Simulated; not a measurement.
# LuPO4, relaxed

Aim: in LuPO4, a database structure at a slightly changed volume, relax cell and atoms, then read levels, charges and fields where it ends.

The COD cell was measured well above room temperature, so it is larger than a cold one.

All numbers below are computed with an electronic-structure code (DFT, PBE, no spin polarisation, plane waves, PAW).

It takes space group I4_1/amd (No. 141, tetragonal). Conventional cell: a = 6.857 Å, b = 6.857 Å, c = 6.019 Å, α = 90.00°, β = 90.00°, γ = 90.00°. Lu (site symmetry -4m2) is surrounded by 8 O at 2.28 to 2.41 Å. P (site symmetry -4m2) has 4 O at 1.54 Å as nearest neighbours. O (site symmetry m) is surrounded by 1 P at 1.54 Å.

Structure file:

```
Lu P O
1.0
    -3.42871    3.42871    3.00965
     3.42871   -3.42871    3.00965
     3.42871    3.42871   -3.00965
Lu P O
2 2 8
Direct
  0.87500 0.12500 0.75000
  0.12500 0.87500 0.25000
  0.62500 0.37500 0.25000
  0.37500 0.62500 0.75000
  0.64780 0.21930 0.42850
  0.21930 0.29080 0.57150
  0.29080 0.21930 0.07150
  0.21930 0.64780 0.92850
  0.35220 0.78070 0.57150
  0.78070 0.35220 0.07150
  0.70920 0.78070 0.92850
  0.78070 0.70920 0.42850
```

It starts from an earlier solution of the starting cell (checkpoint.read).

The structure above is the start of the run; the results belong to its end.

| quantity | value |
| --- | --- |
| moves | 3 |
| energy gained | 9.9 meV/atom |
| largest move | 0.05 Å (O) |
| space group (0.01 Å), before / after | I4_1/amd / I4_1/amd |
| cell | a = 5.715 Å, b = 5.715 Å, c = 5.715 Å, α = 105.98°, β = 105.98°, γ = 116.70° |
| volume | 11.83 Å³/atom (+0.3 %) |
| pressure at the end | 0.01 GPa |
| formation energy (elements from separate runs) | -2.96 eV/atom |
| gap (mesh) | 5.83 eV, direct |
| Bader charges | Lu +2.26, P +3.74, O -1.50 e |

The volume grew by 0.3 %, and the largest move of an atom is 0.05 Å apart from the change of the cell; the energy fell by 9.9 meV per atom. With 16 symmetry operations imposed, the end may be a saddle point towards distortions that break them. There is a gap of 5.83 eV, direct at the points sampled; within 0.7 eV of the edges the states project mainly on O p (91 %) below and Lu d (35 %), Lu s (21 %) and O s (16 %) above. Gaps from semilocal functionals tend to lie below the measured ones. Set against separate runs on the elements (Lu hcp, P black phosphorus, O2 molecule), it forms at -2.96 eV per atom, so it holds against falling apart into elements. P loses most charge (+3.74 e on average) and O gains most (-1.50 e).

A measured lattice constant c of LuPO4 is 5.956 Å (300 K; powder; a printed reference work, monograph); the calculated 5.998 Å misses it by +0.7 %. The calculation has no thermal expansion or zero-point motion, which count for tenths of a per cent.

**Question.** Which input and command would start the first run of this session?

A: The one that was run. It is one of several that fit.

File input.yaml:

```yaml
crystal:
  lattice:
    - [-3.428709, 3.428709, 3.00965]
    - [3.428709, -3.428709, 3.00965]
    - [3.428709, 3.428709, -3.00965]
  atoms:
    - { symbol: Lu, position: [0.875, 0.125, 0.75] }
    - { symbol: Lu, position: [0.125, 0.875, 0.25] }
    - { symbol: P, position: [0.625, 0.375, 0.25] }
    - { symbol: P, position: [0.375, 0.625, 0.75] }
    - { symbol: O, position: [0.6478, 0.2193, 0.4285] }
    - { symbol: O, position: [0.2193, 0.2908, 0.5715] }
    - { symbol: O, position: [0.2908, 0.2193, 0.0715] }
    - { symbol: O, position: [0.2193, 0.6478, 0.9285] }
    - { symbol: O, position: [0.3522, 0.7807, 0.5715] }
    - { symbol: O, position: [0.7807, 0.3522, 0.0715] }
    - { symbol: O, position: [0.7092, 0.7807, 0.9285] }
    - { symbol: O, position: [0.7807, 0.7092, 0.4285] }
  symmetry: { tolerance: 0.0003 }
kpoints:
  mp_grid: { grid: [4, 4, 4], shift: [0, 0, 0] }
magnetization:
  spin_polarized: false
scf:
  occupations: { method: fermi_dirac, width: 0.0821 }
  lower_state_search: "off"
hamiltonian:
  pseudopotentials: { kind: paw }
  xc: pbe
basis:
  ecutwfc: 420
  fft_grid_basis: typed
relax:
  max_steps: 80
  cell: { p_target: 0.0 }
  f_tol: 0.03
output:
  forces: true
  stress: true
  eigenvalues: true
  bader: true
  populations: true
  elf: true
  write_potential: true
  volumetric_format: npy
  dos:
    e_range: [-12, 8]
    de: 0.05
    projected: { site_lists: { Lu: [Lu], O: [O], P: [P] } }
  write_density: true
checkpoint:
  read: saved_state
```

On the command line:

```console
> dft run input.yaml --threads 2 --pin off --max-ram 2560MiB --backend cpu --events-out ev --progress --plain --runs-dir out
```

Run time: the run behind this (12 atoms in its input) took 71 s on 2 threads of Arm Neoverse V1, with a peak memory of 0.52 GiB. The host was shared with other jobs. The program was a development build.
